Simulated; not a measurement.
**Br: the effect of target pressure**

Br:

```
Br
1.0
     3.36325   -2.32255    0.00000
     3.36325    2.32255    0.00000
     0.00000    0.00000    8.70230
Br
4
Direct
  0.36510 0.63490 0.39010
  0.13490 0.86510 0.89010
  0.63490 0.36510 0.60990
  0.86510 0.13490 0.10990
```

Alike in all runs:

| Item | Value |
| --- | --- |
| Program | unnamed code |
| Task | relaxation of cell and atoms |
| Functional | PBEsol |
| Potentials or basis | all-electron LAPW, scalar-relativistic |
| Basis error allowed | 0.002 eV/atom |
| k mesh | 7 × 7 × 3 |
| Occupations | fermi-dirac, width 0.05 eV |
| Spin | no spin polarisation |

Each run relaxes the cell or the atoms first.

Task: One run gave: relaxed volume 19.68 Å³/atom; gap on the mesh 0.61 eV. Which target pressure did it use?
A. 5 GPa
B. 0 GPa
C. 10 GPa
D. 20 GPa
E. 30 GPa

Result: D.

```csv
target pressure,relaxed volume (Å³/atom),gap on the mesh (eV)
0 GPa,30.84,1.24
5 GPa,24.35,1.06
10 GPa,22.12,0.91
20 GPa,19.68,0.61
30 GPa,18.18,0.36
```

Caveats: an odd mesh through Γ misses points on the zone boundary, where band edges often lie; the volume moved by over 15 % (some runs).

Timing: 5 timed runs behind this (PBEsol cell relaxation; inputs of 4 atoms) took 70 s to 1.8 min of wall time each (median 79 s), on 2 threads of AMD EPYC 9R45 (Zen 5). Launch command: `dft run input.yaml --threads 2 --pin off --max-ram 8192MiB --backend cpu --events-out ev --progress --plain --runs-dir out`. The hosts were shared, and the program was a development build.
